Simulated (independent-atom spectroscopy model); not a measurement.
# Microprobe k-ratios of LiAg₃Ir₂O₆

Material: LiAg₃Ir₂O₆, density 8.91 g/cm³ (from a cell in the Crystallography Open Database). k-ratios are calculated against notional pure-element standards by Monte Carlo with 8000 tracks; absorption is included, secondary fluorescence is not, and H to Be give no line. Absorption of lines under 1 keV comes from tables that are poor there, so their k-ratios are uncertain by tens of per cent; lines near an edge of the matrix are ill-defined too.

Beam 20 keV at normal incidence, take-off angle 52.5°.

```csv
line,mass share (%),k-ratio,k / mass fraction,escaping fraction,mean depth (nm)
Ag Lα,39.9,0.327,0.82,0.69,310
Ir Mα,47.4,0.420,0.89,0.68,320
O Kα,11.8,0.0300,0.25,0.11,350
```

Run: 0.66 s of CPU time on 1 thread of Intel(R) Xeon(R) Processor @ 2.60GHz (shared host), peak memory 0.87 GiB. The time includes the standards where they had not yet been cached.
